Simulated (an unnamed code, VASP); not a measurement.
**Cross-check of Al35PtN36 (Pt_Al) between VASP and the unnamed code**

One calculation is typed for both programs; each brings its own data sets. How far apart do they land? Of the first pair: The structure shown is the start of the unnamed-code relaxation below; VASP solves that cell, so the two are compared at the walk's first step.

Calculated with the unnamed code; plane waves, with VASP 6.6.1 beside it; r2SCAN.

## (1) The structure

The cell holds 72 atoms: 35 Al, 36 N and 1 Pt. Its edges and angles: a = 9.320 Å, b = 9.320 Å, c = 9.956 Å, α = 90.0°, β = 90.0°, γ = 120.0°. It derives from AlN (AlN (P6_3mc)). Nearest the centre at fractional (0.444, 0.556, 0.500): Pt72 at 0.05 Å, N56 at 1.85 Å, N55 at 1.89 Å, N52 at 1.91 Å, N40 at 1.91 Å, Al18 at 3.02 Å, Al7 at 3.03 Å, Al20 at 3.04 Å. The cell carries charge −1.

As a file:

```xyz
72
Lattice="9.3196 0.0000 0.0000 -4.6598 8.0710 0.0000 0.0000 0.0000 9.9565" Properties=species:S:1:pos:R:3 pbc="T T T"
Al    1.5398    0.9446    2.4792
Al    0.0116    1.7619    4.9373
Al    1.5642    0.8946    7.4147
Al    0.0303    1.7549    9.9429
Al    0.0269    3.6288    2.4791
Al   -1.5746    4.4991    4.9317
Al    0.0369    3.5777    7.4309
Al   -1.5112    4.4949    9.9279
Al   -1.5201    6.2749    2.4478
Al   -3.1528    7.1656    4.9575
Al   -1.5587    6.3218    7.4411
Al   -3.1262    7.1482    0.0339
Al    4.7021    0.8900    2.4594
Al    3.0611    1.8013    4.9548
Al    4.6300    0.8572    7.4699
Al    3.1414    1.8016    0.0310
Al    3.1042    3.6292    2.4582
Al    3.0900    3.5844    7.4163
Al    1.5822    4.4506    0.0195
Al    1.5622    6.2967    2.5304
Al   -0.0489    7.1751    4.9845
Al    1.5868    6.2970    7.4318
Al    0.0079    7.1533    0.0408
Al    7.7663    0.8708    2.5279
Al    6.2122    1.8136    4.9285
Al    7.7534    0.9195    7.5060
Al    6.2060    1.7452    9.9421
Al    6.1944    3.6317    2.4978
Al    4.6713    4.5150    5.0117
Al    6.2430    3.6269    7.4590
Al    4.6814    4.5095    9.9154
Al    4.6280    6.2722    2.4469
Al    3.1139    7.1685    5.0234
Al    4.6656    6.2609    7.4166
Al    3.1499    7.1599    9.9323
N     1.5665    0.8892    4.3372
N    -0.0314    1.8258    1.8739
N     1.5863    0.8716    9.3909
N     0.0433    1.8177    6.8676
N    -0.0457    3.6057    4.3930
N    -1.5473    4.4830    1.8461
N     0.0264    3.6236    9.3847
N    -1.5056    4.4712    6.8660
N    -1.6023    6.2680    4.3878
N    -3.0740    7.1410    1.8772
N    -1.5238    6.2893    9.4016
N    -3.1256    7.2023    6.8372
N     4.6134    0.8798    4.3772
N     3.0671    1.7653    1.8834
N     4.6230    0.8680    9.3810
N     3.0638    1.7781    6.8948
N     3.1138    3.5939    4.3358
N     1.5943    4.4942    1.8691
N     3.1036    3.6339    9.3456
N     1.5735    4.5291    6.8676
N     1.5415    6.2342    4.3627
N     0.0092    7.2220    1.9072
N     1.5636    6.2299    9.3746
N    -0.0270    7.2105    6.8526
N     7.7777    0.8484    4.3906
N     6.1817    1.8325    1.8977
N     7.7274    0.9147    9.3888
N     6.1771    1.8179    6.8988
N     6.1691    3.5689    4.3693
N     4.6973    4.5128    1.9119
N     6.2574    3.5798    9.3849
N     4.6697    4.5232    6.8447
N     4.6262    6.2778    4.3478
N     3.0698    7.1940    1.8682
N     4.6734    6.2296    9.3583
N     3.1353    7.2104    6.8929
Pt    1.5672    4.4497    5.0080
```

## (2) the unnamed code: relaxation, r2SCAN

The unnamed code runs on its PAW soft_1 files.

The two programs are compared at the cell with which this relaxation starts, whose forces are those of its first step.

input.yaml reads:

```yaml
crystal:
  lattice:
    - [3.10652185, 3.0e-08, 0.0]
    - [-1.55326095, 2.69032682, 0.0]
    - [0.0, 0.0, 4.97823886]
  atoms:
    - { symbol: Al, position: [0.66666667, 0.33333333, 0.49920333] }
    - { symbol: Al, position: [0.33333333, 0.66666667, 0.99920333] }
    - { symbol: "N", position: [0.66666667, 0.33333333, 0.88079667] }
    - { symbol: "N", position: [0.33333333, 0.66666667, 0.38079667] }
  supercell: [3, 3, 2]
  defects: [{ substitution: { at: 33, symbol: Pt } }]
total_charge: -1
basis:
  ecutwfc: 500
  xc_grid: 2
hamiltonian:
  xc: r2scan
  pseudopotentials: { kind: paw, paw: { folder: soft_1 } }
kpoints:
  mp_grid: { grid: [1, 1, 1], shift: [0.25, 0.25, 0.25] }
scf:
  occupations: { method: fixed }
  max_iter: 100
output:
  forces: true
  charged_corrections: { epsilon: [4.49, 4.49, 4.72], static_epsilon: [8.15, 8.15, 9.65] }
relax:
  f_tol: 0.02
  max_steps: 80
  random_displacement: { amplitude: 0.05, seed: 7477 }
checkpoint:
  write: "../qm1.relax.run"
  compress: false
  write_wavefunctions: true
  write_every: 100000
```

Launch:

```console
dft run input.yaml --threads 4 --pin off --max-ram 7536MiB --backend cpu --events-out ev --progress --plain --runs-dir out
```

Numbers of over 12 decimals in the logs are rounded to 6 here.

What it wrote:

```text
Engine: dft, aarch64-unknown-linux-gnu
Pseudopotentials: kind: paw
Pseudopotential: Al, paw, valence charge 3, recommended cutoff 500 eV (meta_gga), soft_1/Al.paw
Pseudopotential: N, paw, valence charge 5, recommended cutoff 500 eV (meta_gga), soft_1/N.paw
Pseudopotential: Pt, paw, valence charge 18, recommended cutoff 500 eV (meta_gga), soft_1/Pt.paw
Functional definition: r2SCAN
  parameter k0 = 0.174
  parameter k1 = 0.065
  parameter a1 = 4.9479
  exchange = r2scan_x(k0 = k0, k1 = k1, a1 = a1)
  correlation = r2scan_c
Crystal: 72 atoms, lattice volume = 748.907 Å³
Basis set: ecut = 500 eV, 18913 PW (Γ), exchange–correlation on 144×144×150 points (8 copies of the dense FFT grid, shifted against one another)
Bands: 224, of which v1, the nominal top of the filled ones, is band 152 counted from 1 (151 counted from 0)
Symmetry: 1 space group operations
k-points: 1
Non-local potential: Al, projectors of the file, l = 0: 2, l = 1: 2, l = 2: 1
Non-local potential: N, projectors of the file, l = 0: 2, l = 1: 2, l = 2: 1
Non-local potential: Pt, projectors of the file, l = 0: 3, l = 1: 2, l = 2: 2, l = 3: 1
PAW form: soft (Blöchl's): semilocal exchange-correlation on the pseudo side does not see the compensation charge
PAW frozen core: Al, regenerated for the run's functional (the file was generated under x = pbe(κ = 0.804, μ = 0.219515), c = pbe(β = 0.066725))
PAW frozen core: N, regenerated for the run's functional (the file was generated under x = pbe(κ = 0.804, μ = 0.219515), c = pbe(β = 0.066725))
PAW frozen core: Pt, regenerated for the run's functional (the file was generated under x = pbe(κ = 0.804, μ = 0.219515), c = pbe(β = 0.066725))
PAW one-centre angular grid: Al, 302 points (default); XC on 160 Gauss nodes
PAW one-centre angular grid: N, 302 points (default); XC on 160 Gauss nodes
PAW one-centre angular grid: Pt, 590 points (default); XC on 160 Gauss nodes
Initial density: superposition of atomic densities (chi_scale 0.1, normalization cell, long waves kept (reshape's long-wave potential 0.07 eV rms))
Initial wavefunctions: pseudopotential atomic-orbital guess
Functional: x = r2scan, c = r2scan; τ floored in thin density (d = 2e-4 eV/Å³)
SCF iter   1: F=—  HF=-45435.239363 eV  |F-HF|=—  |Δ(HF+E_count)|=         —  Δρ=1.32e-1  dr2=1.58e2  dr2_τ=1.92e1  ethr=3.10e-3  ⟨swp⟩=6.0  Hψ=841  notcnv=0  defer=70
preconditioner: auto → Resta (q_TF=auto, 2.348 Å⁻¹)  ε∞=3.4  [insulator: Δε(μ)=0.196 eV  Ē_g=15.012 eV  n_scr=162 (ndim 8)  ℏωp=23.3 eV  f_vac=0.000  ε∞_Penn≈3.4]
SCF iter   2: F=—  HF=-45398.015695 eV  |F-HF|=—  |Δ(HF+E_count)|=    3.72e1  Δρ=4.74e-2  dr2=1.17e1  dr2_τ=3.82e0  ethr=3.10e-3  ⟨swp⟩=4.0  Hψ=541  notcnv=0  defer=68
SCF iter   3: F=—  HF=-45401.466095 eV  |F-HF|=—  |Δ(HF+E_count)|=    3.45e0  Δρ=2.95e-2  dr2=4.11e0  dr2_τ=3.87e-1  ethr=3.10e-3  ⟨swp⟩=3.0  Hψ=387  notcnv=0  defer=68
SCF iter   4: F=—  HF=-45402.298938 eV  |F-HF|=—  |Δ(HF+E_count)|=   8.33e-1  Δρ=2.29e-2  dr2=2.69e0  dr2_τ=4.96e-1  ethr=1.35e-3  ⟨swp⟩=3.0  Hψ=389  notcnv=0  defer=68
SCF iter   5: F=—  HF=-45401.873814 eV  |F-HF|=—  |Δ(HF+E_count)|=   4.25e-1  Δρ=1.34e-2  dr2=6.89e-1  dr2_τ=7.36e-2  ethr=8.85e-4  ⟨swp⟩=3.0  Hψ=310  notcnv=0  defer=70
SCF iter   6: F=—  HF=-45401.777022 eV  |F-HF|=—  |Δ(HF+E_count)|=   9.68e-2  Δρ=8.49e-3  dr2=3.21e-1  dr2_τ=3.04e-2  ethr=2.27e-4  ⟨swp⟩=2.0  Hψ=385  notcnv=0  defer=70
SCF iter   7: F=—  HF=-45401.737648 eV  |F-HF|=—  |Δ(HF+E_count)|=   3.94e-2  Δρ=7.29e-3  dr2=1.92e-1  dr2_τ=2.07e-2  ethr=1.05e-4  ⟨swp⟩=3.0  Hψ=311  notcnv=0  defer=70
SCF iter   8: F=—  HF=-45401.734037 eV  |F-HF|=—  |Δ(HF+E_count)|=   3.61e-3  Δρ=4.99e-3  dr2=9.33e-2  dr2_τ=1.67e-2  ethr=6.32e-5  ⟨swp⟩=2.0  Hψ=157  notcnv=0  defer=70
SCF iter   9: F=—  HF=-45401.730660 eV  |F-HF|=—  |Δ(HF+E_count)|=   3.38e-3  Δρ=4.48e-3  dr2=6.89e-2  dr2_τ=3.30e-3  ethr=3.07e-5  ⟨swp⟩=2.0  Hψ=157  notcnv=0  defer=69
SCF iter  10: F=—  HF=-45401.730086 eV  |F-HF|=—  |Δ(HF+E_count)|=   5.74e-4  Δρ=1.72e-3  dr2=1.24e-2  dr2_τ=1.33e-3  ethr=2.27e-5  ⟨swp⟩=1.0  Hψ=232  notcnv=0  defer=70
SCF iter  11: F=—  HF=-45401.732219 eV  |F-HF|=—  |Δ(HF+E_count)|=   2.13e-3  Δρ=7.75e-3  dr2=2.29e-1  dr2_τ=2.52e-2  ethr=4.09e-6  ⟨swp⟩=2.0  Hψ=161  notcnv=0  defer=68  recentre
SCF iter  12: F=—  HF=-45401.729882 eV  |F-HF|=—  |Δ(HF+E_count)|=   2.34e-3  Δρ=9.06e-4  dr2=2.72e-3  dr2_τ=3.13e-4  ethr=4.09e-6  ⟨swp⟩=1.0  Hψ=156  notcnv=0  defer=68
SCF iter  13: F=—  HF=-45401.731065 eV  |F-HF|=—  |Δ(HF+E_count)|=   1.18e-3  Δρ=5.56e-3  dr2=1.07e-1  dr2_τ=1.23e-2  ethr=8.95e-7  ⟨swp⟩=2.0  Hψ=309  notcnv=0  defer=68  recentre
SCF iter  14: F=—  HF=-45401.729328 eV  |F-HF|=—  |Δ(HF+E_count)|=   1.74e-3  Δρ=5.85e-4  dr2=1.35e-3  dr2_τ=1.26e-4  ethr=8.95e-7  ⟨swp⟩=2.0  Hψ=309  notcnv=0  defer=68
[...]
max |Σ_I F_I| component: 6.81e-3 eV/Å
--- Charged-cell corrections in eV (Makov–Payne, q = -1.000 e, ε = [8.150, 8.150, 9.650]) ---
  F (periodic)     = -45406.701458  (uncorrected; the corrections below are reported, never added to it)
  E_corr1          = +0.262777  (monopole, q²α_M/2ε̄L, of the cell on which ε is isotropic)
  F Makov-Payne    = -45406.438680  (F + E_corr1; no measured alignment; for a localised charge, not one spread in a band: unchecked)
  no potential alignment in this run, which stands beside a crystal: run the host's input off dft write-host-input, and read the two finished runs by dft place-levels (neither reads a slab, a wire or a sheet, whose cell leaves a vacuum)
--- Band table (eV) ---
  k-point 0: bands = [... 148 lower, 7.6336, 8.0261, 8.8596, 8.9089, 9.6077, 13.1267, 13.2194, 13.2973, ... 68 higher]
--- Relaxed structure (15 steps of the walk, 14 accepted, 0 SCFs on fresh bases) ---
  F+E_penalty+E_count = -45406.70145760 eV   max|allowed force component| = 1.180e-2 eV/Å
  atoms:
    - { symbol: Al, position: [0.222795, 0.112783, 0.248826] }
    - { symbol: Al, position: [0.113490, 0.223615, 0.500774] }
    - { symbol: N, position: [0.221447, 0.109822, 0.438256] }
    - { symbol: N, position: [0.110885, 0.221559, 0.186333] }
    - { symbol: Al, position: [0.223830, 0.111425, 0.750099] }
    - { symbol: Al, position: [0.111084, 0.221700, 0.997303] }
    - { symbol: N, position: [0.223890, 0.111793, 0.940249] }
    - { symbol: N, position: [0.109994, 0.219420, 0.693112] }
    - { symbol: Al, position: [0.218323, 0.446303, 0.239303] }
    - { symbol: Al, position: [0.106952, 0.560474, 0.498447] }
    - { symbol: N, position: [0.174803, 0.427212, 0.421238] }
    - { symbol: N, position: [0.109963, 0.560010, 0.183948] }
    - { symbol: Al, position: [0.226012, 0.443197, 0.747479] }
    - { symbol: Al, position: [0.112030, 0.557574, 0.995737] }
    - { symbol: N, position: [0.223134, 0.445240, 0.939840] }
    - { symbol: N, position: [0.114002, 0.555675, 0.689664] }
    - { symbol: Al, position: [0.223348, 0.779970, 0.248118] }
    - { symbol: Al, position: [0.112185, 0.891153, 0.498486] }
    - { symbol: N, position: [0.222256, 0.780801, 0.438751] }
    - { symbol: N, position: [0.111961, 0.890394, 0.188993] }
    - { symbol: Al, position: [0.224836, 0.778745, 0.747722] }
    - { symbol: Al, position: [0.112519, 0.889715, 0.999254] }
    - { symbol: N, position: [0.223591, 0.779716, 0.937606] }
    - { symbol: N, position: [0.113320, 0.889480, 0.689585] }
    - { symbol: Al, position: [0.555640, 0.111809, 0.251985] }
    - { symbol: Al, position: [0.442588, 0.224914, 0.502341] }
    - { symbol: N, position: [0.554041, 0.115001, 0.441555] }
    - { symbol: N, position: [0.445849, 0.224158, 0.190864] }
    - { symbol: Al, position: [0.557151, 0.110116, 0.748962] }
    - { symbol: Al, position: [0.446124, 0.222230, 1.000889] }
    - { symbol: N, position: [0.557206, 0.111897, 0.939942] }
    - { symbol: N, position: [0.446114, 0.220675, 0.692893] }
    - { symbol: Al, position: [0.557246, 0.447537, 0.251174] }
    - { symbol: Pt, position: [0.395469, 0.505079, 0.502568] }
    - { symbol: N, position: [0.569722, 0.442915, 0.442691] }
    - { symbol: N, position: [0.445016, 0.556892, 0.189102] }
    - { symbol: Al, position: [0.562059, 0.441929, 0.752879] }
    - { symbol: Al, position: [0.446899, 0.556334, 0.997769] }
    - { symbol: N, position: [0.558630, 0.444022, 0.943012] }
    - { symbol: N, position: [0.454704, 0.554220, 0.705454] }
    - { symbol: Al, position: [0.557188, 0.781264, 0.252007] }
    - { symbol: Al, position: [0.447217, 0.890044, 0.497488] }
    - { symbol: N, position: [0.568513, 0.803323, 0.433222] }
    - { symbol: N, position: [0.444380, 0.890755, 0.187377] }
    - { symbol: Al, position: [0.559611, 0.779287, 0.746514] }
    - { symbol: Al, position: [0.445704, 0.889389, 0.998357] }
    - { symbol: N, position: [0.556924, 0.778774, 0.938740] }
    - { symbol: N, position: [0.446350, 0.888519, 0.689632] }
    - { symbol: Al, position: [0.889791, 0.111565, 0.252080] }
[...]
- { symbol: Al, position: [0.890023, 0.446630, 0.250700] }
    - { symbol: Al, position: [0.782507, 0.561545, 0.503098] }
    - { symbol: N, position: [0.885787, 0.447417, 0.440683] }
    - { symbol: N, position: [0.779237, 0.557453, 0.190168] }
    - { symbol: Al, position: [0.891703, 0.443929, 0.749208] }
    - { symbol: Al, position: [0.780408, 0.556700, 1.000430] }
    - { symbol: N, position: [0.889447, 0.444286, 0.939292] }
    - { symbol: N, position: [0.783168, 0.557025, 0.692715] }
    - { symbol: Al, position: [0.889651, 0.779766, 0.249969] }
    - { symbol: Al, position: [0.776095, 0.889793, 0.498187] }
    - { symbol: N, position: [0.890975, 0.780878, 0.440455] }
    - { symbol: N, position: [0.780021, 0.890228, 0.187871] }
    - { symbol: Al, position: [0.891147, 0.779256, 0.749737] }
    - { symbol: Al, position: [0.778935, 0.889583, 0.999166] }
    - { symbol: N, position: [0.890526, 0.778774, 0.939936] }
    - { symbol: N, position: [0.780863, 0.889539, 0.690110] }
```

Wall time 3.6 min (4 threads of Arm Neoverse V1, shared host); peak memory 1.7 GiB.

[end of part 1 of 2]

[Lines on the potential files, build, host, timing and source positions are cut from VASP's logs without a mark.]

[Logs are printed without paths, hosts, clocks, repeated set-up lines and the standing remarks that a program may print on its own settings, such as how far it seeks lower states.]

[Hosts, paths, dates, database ids (printed as entryN), source tags and the programs' standing remarks are cut or masked in the printed files.]

[VASP runs that did not converge can be left out without a line of their own.]
